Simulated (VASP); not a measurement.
Input of a VASP 6.6.1 run:

File INCAR:

```
SYSTEM = TiSi
  ALGO = Fast
  EDIFF = 1E-6
  ENCUT = 520
  GGA = PS
  ISIF = 2
  ISMEAR = -1
  LASPH = .TRUE.
  LCHARG = .FALSE.
  LDAU = .TRUE.
  LDAUJ = 0 0
  LDAUL = 2 -1
  LDAUPRINT = 1
  LDAUTYPE = 2
  LDAUU = 8 0
  LMAXMIX = 4
  LREAL = .FALSE.
  LWAVE = .FALSE.
  NELM = 100
  PREC = Accurate
  SIGMA = 0.05
```

File KPOINTS:

```
k-points
0
G
  7 10 10
  0 0 0
```

The input POSCAR:

```
TiSi
1.0
    3.7989490000      0.0000000000      0.0000000000
    0.0000000000      1.8066970000      2.1394810000
    0.0000000000     -1.8066970000      2.1394810000
Ti Si
1 1
Direct
    0.0000000000      0.0448360000      0.0448360000
    0.5000000000      0.5566640000      0.5566640000
```

Potentials or basis: VASP PAW PBE potentials, release 64 (Ti_sv, Si).

Run with:

```console
$ cat potpaw_PBE.64/Ti_sv/POTCAR potpaw_PBE.64/Si/POTCAR > POTCAR
$ mpirun -np 1 vasp_std > vasp.out
```

(1) Predict the band gap on the k mesh.

(2) What does it give for the pressure?

(3) Predict the largest force.

## Answers

(1) none (metal or under the smearing width).

(2) 11.0 GPa.

(3) 0.078 eV/Å.

Caveat: the PAW data sets were made with another functional, which shifts forces and pressure a little; U without spin polarisation on a metal has little footing; the U is typed as a test and isn't derived for this compound.

The PBEsol+U single point behind this (2 atoms in its input) took 1.7 min of wall time on one MPI rank of Intel Xeon Platinum 8488C (Sapphire Rapids). The host was shared, so the time is rough.
